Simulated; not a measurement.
The system is AgI.

```
CELL_PARAMETERS angstrom
0.00000 3.23650 3.23650
3.23650 0.00000 3.23650
3.23650 3.23650 0.00000
ATOMIC_POSITIONS crystal
I 0.75000 0.75000 0.75000
Ag 0.00000 0.00000 0.00000
```

Measurements of this composition are mostly on another form, of space group No. 229.

* Program: an electronic-structure code
* Task: single point
* Functional: PBE
* Potentials or basis: built-in PAW
* Cutoff: 420 eV (not typed: the program's choice for these potentials)
* k mesh: 7 × 7 × 7
* Occupations: fermi-dirac, width 0.05 eV
* Spin: no spin polarisation

On this cell: pressure 2.2 GPa; largest force zero by symmetry; band gap on the k mesh 1.34 eV, direct.

The same run follows on a disturbed copy (atoms moved at random, drawn with an rms of 0.05 Å):

```
I Ag
1.0
     0.00000    3.23650    3.23650
     3.23650    0.00000    3.23650
     3.23650    3.23650    0.00000
I Ag
1 1
Cartesian
  4.8539 4.8442 4.8649
  -0.0463 -0.0280 -0.0167
```

Task: What changes?

Result: The energy moves by +2.1 meV/atom; pressure 2.3 GPa; largest force 0.157 eV/Å; band gap on the k mesh 1.31 eV, direct.

Forces on the atoms (eV/Å):
```
I   -0.122 -0.059 -0.078
Ag   0.122  0.059  0.078
```

Stress tensor (GPa, compression positive):
```
2.26 0.33 0.24
0.33 2.29 0.53
0.24 0.53 2.28
```

Caveats: odd divisions of the mesh miss points on the zone boundary, where band edges often lie, so the gap on the mesh can be too wide; spin-orbit coupling is left out, which moves the levels of the heavy elements.

Time and hardware: of two timed runs behind this (PBE single point; inputs of 2 atoms), the shorter took 1.5 s of wall time and the longer 9.2 s, on 2 threads of Intel Xeon Platinum 8488C (Sapphire Rapids). Launch command: `dft run input.yaml --threads 2 --pin off --max-ram 5120MiB --backend cpu --events-out ev --progress --plain --runs-dir out`. The hosts were shared with other jobs. The program was a development build.
